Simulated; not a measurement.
A plane-wave DFT run (scalar-relativistic PAW potentials unless the input names others): input and command.

```yaml
crystal:
  lattice:
    - [0.0, 2.3181061314, 2.3181061314]
    - [2.3181061314, 0.0, 2.3181061314]
    - [2.3181061314, 2.3181061314, 0.0]
  atoms:
    - { symbol: Zr, position: [0.5, 0.5, 0.5] }
    - { symbol: C, position: [0.0, 0.0, 0.0] }
basis:
  ecutwfc: 420
kpoints:
  mp_grid: { grid: [16, 16, 16] }
hamiltonian:
  xc: pbe
scf:
  occupations: { method: gaussian, width: 0.1 }
  max_iter: 60
output:
  forces: true
  eigenvalues: true
  stress: true
total_charge: -4
```

```bash
dft run input.yaml --threads 1 --pin off --max-ram 1331MiB --backend cpu --events-out ev --progress --plain --runs-dir out
```

Abridged log:
```
Basis set: ecut = 420 eV, 531 PW (Γ), exchange–correlation on 48×48×48 points (8 copies of the dense FFT grid, shifted against one another)
Bands: 14, of which v1, the nominal top of the filled ones, is band 10 counted from 1 (9 counted from 0)
Symmetry: 48 space group operations
k-points: 145 of 4096
SCF iter   1: F=—  HF=-4375.167119 eV  |F-HF|=—  |Δ(HF+E_count)|=         —  Δρ=3.31e-1  dr2=3.06e1  ethr=1.77e-3  ⟨swp⟩=4.1  Hψ=20768  notcnv=0  defer=10
automatic band count: the SCF goes on with 18 bands, as 14 were too few: the levels above may hold too much charge
SCF iter   2: F=—  HF=-4367.395403 eV  |F-HF|=—  |Δ(HF+E_count)|=    7.77e0  Δρ=1.95e-1  dr2=1.20e1  ethr=1.77e-3  ⟨swp⟩=3.0  Hψ=6908  notcnv=0  defer=251
SCF iter   3: F=—  HF=-4363.043693 eV  |F-HF|=—  |Δ(HF+E_count)|=    4.35e0  Δρ=2.14e-2  dr2=4.84e-2  ethr=1.77e-3  ⟨swp⟩=4.0  Hψ=7098  notcnv=0  defer=251
SCF iter   4: F=—  HF=-4363.042161 eV  |F-HF|=—  |Δ(HF+E_count)|=   1.53e-3  Δρ=2.65e-3  dr2=1.88e-3  ethr=2.42e-4  ⟨swp⟩=2.6  Hψ=5817  notcnv=0  defer=252
SCF iter   5: F=—  HF=-4363.041930 eV  |F-HF|=—  |Δ(HF+E_count)|=   2.31e-4  Δρ=3.84e-4  dr2=3.98e-5  ethr=9.38e-6  ⟨swp⟩=1.9  Hψ=3009  notcnv=0  defer=248
SCF iter   6: F=—  HF=-4363.041920 eV  |F-HF|=—  |Δ(HF+E_count)|=   9.69e-6  Δρ=4.41e-5  dr2=6.33e-7  ethr=1.99e-7  ⟨swp⟩=2.3  Hψ=3737  notcnv=0  defer=248
SCF iter   7: F=-4363.041920 eV  HF=-4363.041920 eV  |F-HF|=2.34e-9  |Δ(HF+E_count)|=   1.66e-7  Δρ=3.64e-6  dr2=3.13e-9  ethr=5.00e-10  ⟨swp⟩=9.7  Hψ=12921  notcnv=0
SCF 1 converged in 7 iterations: F = -4363.041920 eV  dr2 = 3.13e-9
SCF converged after 7 iterations
Free energy (F): -4363.041920 eV
Harris-Foulkes:  -4363.041920 eV  (|F-HF|=2.34e-9)
Internal energy: -4363.035536 eV  (E = F + TS)
E sigma→0 (E₀):  -4363.038728 eV
Entropy (-TS):   -0.006384 eV (-3.192 meV/atom)
Fermi energy:    20.155147 eV
--- Forces (eV/Å), atoms counted from 1 ---
  atom   1  Zr     0.00000000     0.00000000     0.00000000
  atom   2  C      0.00000000     0.00000000     0.00000000
--- Stress (GPa, compression-positive) ---
     -145.364049       0.000000       0.000000
        0.000000    -145.364049       0.000000
        0.000000       0.000000    -145.364049
  P = ⅓ Tr σ = -145.3640 GPa (-1453.640 kbar)
```

Find the fault.

The fault is a net charge on a solid that should be neutral, 4 electrons a cell too many, offset by a uniform background, so that energy and pressure hang on that convention (total_charge: not typed → -4, the first being the value of the sound run). Setting it back cures it. The run converged all the same, with a total energy on another zero, pressure -145.36 GPa (with the neutralising background of the charged cell), largest force 0.000 eV/Å, no gap on the mesh, so convergence alone doesn't show that an input is right. A reference run from the same start on usual settings converged with pressure 11.34 GPa, largest force 0.000 eV/Å, no gap on the mesh.

Cost: of two timed runs behind this (inputs of 2 atoms), the shorter needed 4.1 s of wall time and the longer 5.5 s, on one thread (processor not recorded). For example: PBE single point, 4.1 s. The program was a development build.
